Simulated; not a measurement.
GaIr: enthalpy against pressure

GaIr, Pm-3m, a = 3.056 Å. The structure is a COD entry; whether it is the stable form wasn't checked. The program: PBE, PAW, 420 eV, Γ-centred 14×14×14 mesh on 2 atoms, Gaussian smearing 0.10 eV; no spin polarisation. Cell and atoms are relaxed at each pressure, and no other structure is tried, so the rows at high pressure may lie past a change of phase. y is the enthalpy over the state at zero pressure; there V0 = 14.276 Å³/atom. The pressures are the targets, met within 0.08 GPa.

```
P (GPa) y (eV/atom)
   -3.0      -0.2692
    0.0       0.0000
    3.0       0.2655
    8.0            ?
   15.0       1.2957
   30.0       2.5253
   60.0       4.8412
```

Q: Fit y = c1 P + c2 P² + c3 P³ to the other rows, say what c1 and c2 mean, and predict the missing value.

A: Least squares on the rows shown. y = 0.088981 P − 0.00018243 P² + 7.3673×10⁻⁷ P³. Since dH/dP = V, c1 is V0: 0.088981 eV/GPa × 160.2 = 14.255 Å³ against 14.276; c2 = −V0/(2B0) gives B0 = 244 GPa, where a Birch–Murnaghan fit to the volumes of the same runs (not shown) gives 217 GPa: a cubic over this range folds the higher terms into c2. At P = 8.0 the fit asked for gives 0.7005 eV/atom. The run gave 0.7005 eV/atom, the same to the digits shown.

Spin–orbit coupling is left out, which can shift energies with elements as heavy as these.

Time and hardware: 7 of the runs behind this (inputs of 2 atoms) took 1.9 to 19 s of wall time each (median 18 s), on 1 to 4 threads of AMD EPYC 9R45 (Zen 5), where recorded. Among them: PBE cell relaxation, 1.9 s on 4 threads. Some hosts were shared, so the times are rough. The program was a development build.
